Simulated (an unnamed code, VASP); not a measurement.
## TiS2: VASP beside the unnamed code

Contents of POSCAR:

```
TiS2
1.0
    3.3772320000      0.0087180000      0.0354710000
   -1.6810660000      2.9924650000     -0.0300700000
    0.0592050000     -0.0237740000      5.6738550000
Ti S
1 2
Direct
    0.0000000000      0.0000000000      0.0000000000
    0.6666666667      0.3333333333      0.7500000000
    0.3333333333      0.6666666667      0.2500000000
```

INCAR.step1

```
PREC = Accurate
ENCUT = 520
EDIFF = 1E-5
ISMEAR = 0
SIGMA = 0.15
LREAL = F
LASPH = T
NELM = 80
ALGO = Normal
ISIF = 2
LWAVE = T
LCHARG = F
NBANDS = 19
GGA = PE
```

INCAR.step2

```
PREC = Accurate
ENCUT = 520
EDIFF = 1E-6
ISMEAR = 0
SIGMA = 0.15
LREAL = F
LASPH = T
NELM = 80
ALGO = Normal
ISIF = 2
LWAVE = F
LCHARG = F
METAGGA = R2SCAN
LHFCALC = T
AEXX = 0.25
LMIXTAU = T
PRECFOCK = Normal
HFRCUT = -1
NBANDS = 19
ISTART = 1
```

The input KPOINTS:

```
regular mesh
0
Gamma
  5 5 3
```

input.yaml

```yaml
crystal:
  lattice:
    - [3.377232, 0.008718, 0.035471]
    - [-1.681066, 2.992465, -0.03007]
    - [0.059205, -0.023774, 5.673855]
  atoms:
    - { symbol: Ti, position: [0.0, 0.0, 0.0] }
    - { symbol: S, position: [0.6666666667, 0.3333333333, 0.75] }
    - { symbol: S, position: [0.3333333333, 0.6666666667, 0.25] }
hamiltonian:
  xc: r2scan0
  pseudopotentials: { kind: paw }
kpoints:
  mp_grid: { grid: [5, 5, 3] }
scf:
  occupations: { method: gaussian, width: 0.15 }
output:
  forces: true
  stress: true
  eigenvalues: true
  write_density: true
  write_potential: true
  elf: true
  volumetric_format: npy
```

Change from the starting cell: cell strained at random at fixed volume.

Alike in both runs: functional r2SCAN0; k mesh 5 × 5 × 3; occupations gaussian, width 0.15 eV; no spin polarisation.

```csv
,VASP,unnamed code
version,VASP 6.6.1,unnamed code
potentials or method,"VASP PAW PBE potentials, release 64 (Ti_sv, S)",unnamed-code PAW
plane-wave cutoff (eV),520,500
valence electrons in the cell,24,24
task,single point,electrostatic potential
```

The unnamed code gave:

- gap on the k mesh at the Fermi level (eV): 1.38
- least direct gap on the mesh (eV): 1.81
- pressure (GPa): -1.2
- largest component of the traceless stress (GPa): 2.06
- rms of the force components (eV/Å): 0.282

Q: What did VASP give for the same quantities?

A: gap on the k mesh at the Fermi level (eV): 1.42; least direct gap on the mesh (eV): 1.86; pressure (GPa): -1.4; largest component of the traceless stress (GPa): 2.02; rms of the force components (eV/Å): 0.279.

Atom by atom the forces differ by 0.003 eV/Å (rms over components). The functional is the same, so the differences come from potentials, cutoffs and numerics.

Caveats: the k mesh is coarse (spacing up to 0.43 Å⁻¹), so the values aren't converged, least of all with exact exchange; the PAW data sets were made with another functional, which shifts forces and pressure a little (VASP); an odd mesh through Γ misses points on the zone boundary, where band edges often lie (VASP); odd divisions of the mesh miss points on the zone boundary, where band edges often lie, so the gap on the mesh can be too wide (unnamed code); the PAW data sets come from PBE, with cores solved anew for the run's functional, which leaves a small shift of forces and pressure (unnamed code); the thresholds are loose for stress (unnamed code).

Run times:

- unnamed code: 104 s of wall time on 2 threads of an Intel Xeon Platinum 8175M (Skylake/Cascade Lake), started by `dft run input.yaml --threads 2 --pin off --max-ram 5120MiB --backend cpu --events-out ev --progress --plain --runs-dir out`.

Each run was timed once on a host shared with other jobs, which can slow it. A time includes anything else that the run computed. The unnamed code was a development build.
